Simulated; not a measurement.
**LaGe12Pt4 — ⁷³Ge nuclear quadrupole resonance**

Cell: a Materials Project structure (computed, not necessarily an observed phase), taken as it stands.

```cif
data_LaGe12Pt4
_symmetry_space_group_name_H-M 'Im-3'
_symmetry_Int_Tables_number 204
_cell_length_a 8.6585
_cell_length_b 8.6585
_cell_length_c 8.6585
_cell_angle_alpha 90.000
_cell_angle_beta 90.000
_cell_angle_gamma 90.000
loop_
_atom_site_label
_atom_site_type_symbol
_atom_site_symmetry_multiplicity
_atom_site_Wyckoff_symbol
_atom_site_fract_x
_atom_site_fract_y
_atom_site_fract_z
La La 2 a 0.0000 0.0000 0.0000
Ge Ge 24 g 0.3491 0.5000 0.8554
Pt Pt 8 c 0.2500 0.2500 0.7500
```

One atom of each set is listed; the run and its k-mesh use a cell of 17 atoms with edges of 7.50, 7.50, 7.50 Å.

All values are calculated (DFT, r2SCAN, plane waves and PAW, scalar-relativistic, 500 eV cutoff, Γ-centred 6×6×6 k-points, Fermi–Dirac smearing 0.05 eV), not measured.

⁷³Ge: I = 9/2, Q = -196.0 mb (year-2017 value). Static lattice, zero field.

Problem. At which frequencies do the ⁷³Ge NQR lines lie?

Solution. For I = 9/2 and η = 0 the lines are |C_Q|/24 times 1, 2, 3 and 4; η shifts the lowest up most.

```
site  atoms  V_zz (10²¹ V/m²)  C_Q (MHz)     η  line frequencies (MHz)
  Ge     12              6.08      -28.8  0.11  1.33, 2.37, 3.60, 4.80
```

The run finds no gap above 0.1 eV (a metal, or nearly one), so the gradients can move by 10 % or more with the k-mesh. Without spin–orbit coupling the gradients at and beside Pt can be off by some per cent, at some sites by more.

The run took 3.4 min of wall time (3.4 min of CPU time) and 1.9 GiB at its peak, on 1 thread of Arm Neoverse V1 (aarch64; 8 cores open to the job, memory cap 2.5 GiB, no GPU), a shared host with a load of 0.6 a core.
